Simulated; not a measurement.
**Smearing, entropy and the zero-width energy in Al2Ru**

These are results of DFT PBE, scalar-relativistic, plane waves, PAW, not measurements.

```
Al Ru
1.0
    -1.56042    1.56042    4.22181
     1.56042   -1.56042    4.22181
     1.56042    1.56042   -4.22181
Al Ru
2 1
Direct
  0.65920 0.65920 0.00000
  0.34080 0.34080 0.00000
  0.00000 0.00000 0.00000
```

| Quantity | Value |
| --- | --- |
| plane-wave cutoff | 420 eV |
| Γ-centred k-mesh | 18×18×18 |
| spin treatment | unpolarised |

The same metal under several smearings of width σ, on one mesh. F is the free energy, TS the smearing's entropy term for the cell of 3 atoms, and E = F + TS. Gaussian occupations are ½ erfc[(ε − μ)/σ], and N counts both spins.

```
       rule  σ (eV) F − F(narrowest) (meV/atom) TS (meV/cell)
Fermi–Dirac    0.02                       -0.039          0.295
Fermi–Dirac     0.5                     -120.314        916.341
   Gaussian    0.02                        0.000          0.030
   Gaussian    0.05                       -0.036          0.274
   Gaussian     0.1                       -0.177          1.167
```

Q: For a density of states N (both spins) that is flat over the smeared range, TS = Nσ²/2 (Gaussian) and (π²/3)Nσ² (Fermi–Dirac). What N does each run give?

A:
| rule | σ (eV) | N (states/eV a cell) |
| --- | --- | --- |
| Fermi–Dirac | 0.02 | 0.22 |
| Fermi–Dirac | 0.5 | 1.11 |
| Gaussian | 0.02 | 0.15 |
| Gaussian | 0.05 | 0.22 |
| Gaussian | 0.1 | 0.23 |

Equal entropy needs σ_Gauss = π√(2/3) σ_FD = 2.57 σ_FD, so a Fermi–Dirac width acts like a Gaussian one 2.57 times as large. At moderate widths N lies between 0.22 and 0.23, nearly constant, so the density of states is smooth near the Fermi level and the mesh resolves it. At the narrowest widths only the few mesh levels within σ of μ count, so N can scatter there.

Q: To second order F = E0 − TS/2 and E = E0 + TS/2. How well does E0 = (E + F)/2 undo the smearing?

A:
```
       rule  σ (eV) F − E0(narrowest) (meV/atom) (E + F)/2 − E0(narrowest) (meV/atom)
Fermi–Dirac    0.02                         -0.04                                  0.01
Fermi–Dirac     0.5                       -120.32                                 32.40
   Gaussian    0.02                          0.00                                  0.00
   Gaussian    0.05                         -0.04                                  0.01
   Gaussian     0.1                         -0.18                                  0.01
```

At Gaussian 0.1 eV the free energy is off by -0.18 meV/atom and the mean by 0.01. What remains is of order σ⁴ plus the mesh error of the narrowest run, which is no exact reference. Forces and stress are derivatives of F, not of E0, so they keep the σ² error.

8 further runs of this set aren't shown.

The low density of states near the Fermi level, 0.22 to 0.23 states/eV a cell at moderate widths, points to a pseudogap rather than a free-electron-like metal. The probable cause is hybridisation of Ru 4d with Al 3s and 3p states, which separates bonding from antibonding bands and leaves few states between them at this electron count.

The Fermi–Dirac run at 0.5 eV fits this picture. Its apparent N of 1.11 is not the density at the Fermi level but an average over a window that reaches the denser bands on either side. The entropy therefore grows faster than σ², and the averaged energy overshoots by 32.40 meV/atom. That positive sign is what a density of states rising away from the Fermi level should give.

The cell is a tetragonal MoSi2-type arrangement, whereas Al2Ru is known as an orthorhombic TiSi2-type narrow-gap semiconductor, so the metallic character found here shouldn't be carried over to that phase.

Timing: 5 timed runs behind this (PBE single point; inputs of 3 atoms) took 14 to 20 s of wall time each (median 16 s), on one thread of Intel Xeon at 2.7 GHz. Launch command: `dft run input.yaml --threads 1 --pin off --max-ram 2560MiB --backend cpu --events-out ev --progress --plain --runs-dir out`. The hosts were shared with other jobs. The program was a development build.
